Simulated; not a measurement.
**Calculated 181Ta NMR of the central transition for KTaF6**

Cell: a computed structure from the Materials Project (it need not be an observed phase).

Space group P-4c2 (No. 116); a = 5.2887, c = 9.9723 Å.

| site | Wyckoff | site symmetry | x | y | z |
| --- | --- | --- | --- | --- | --- |
| K | 2c | -4.. | 0.0000 | 0.0000 | 0.0000 |
| Ta | 2b | 2.22 | 0.5000 | 0.5000 | 0.2500 |
| F5 | 4e | ..2 | 0.2418 | 0.2418 | 0.2500 |
| F9 | 8j | 1 | 0.3072 | 0.6724 | 0.1141 |

One atom of each set is listed.

The numbers come from a DFT calculation (r2SCAN, plane waves and PAW, scalar-relativistic, 500 eV cutoff, Γ-centred 4×4×2 k-points, Fermi–Dirac smearing 0.02 eV).

181Ta has I = 7/2 and Q = 3170 mb (Pyykkö 2018); at 35.2 T its Larmor frequency is ν₀ = 181.7 MHz (from the bare nuclear moment; shielding lowers the observed one by a per cent or two). Only the quadrupole interaction is simulated: positions count from each site's isotropic chemical shift, and shift anisotropy, dipolar and J coupling are left out.

(1) Give C_Q, η, the quadrupolar product P_Q = |C_Q|(1 + η²/3)^½, the second-order isotropic shift and the breadth of the pattern (static powder) for each Ta site.

## Answers

(1) 

| site | first shell | C_Q (MHz) | η | P_Q (MHz) | δ_QIS (ppm) | breadth (kHz) |
| --- | --- | --- | --- | --- | --- | --- |
| Ta | 6 F at 1.93 Å | -139 | 0.19 | 140 | -1518 | 1660 |

δ_QIS = −(ν_Q²/30ν₀²)[I(I+1) − 3/4](1 + η²/3) × 10⁶ ppm with ν_Q = 3|C_Q|/[2I(2I−1)]; it falls as 1/B₀² in ppm, and the breadth as 1/B₀ in kHz.

The largest force is 0.6 eV/Å, so the atoms aren't at the calculated equilibrium and relaxing them would move these values. Without spin–orbit coupling the gradients at and beside Ta can be off by some per cent, at some sites by more. With these PAW files V_zz is typically within 2 to 3 % of all-electron values, but misses above 10 % occur on Ta.

Hardware: 1 thread of Intel Xeon Platinum 8375C CPU @ 2.90GHz (Ice Lake) (x86_64; 48 cores open to the job, memory cap 2.5 GiB, no GPU), a shared host with a load of 0.5 a core. Wall time 42 s, CPU time 42 s, peak memory 1.1 GiB.
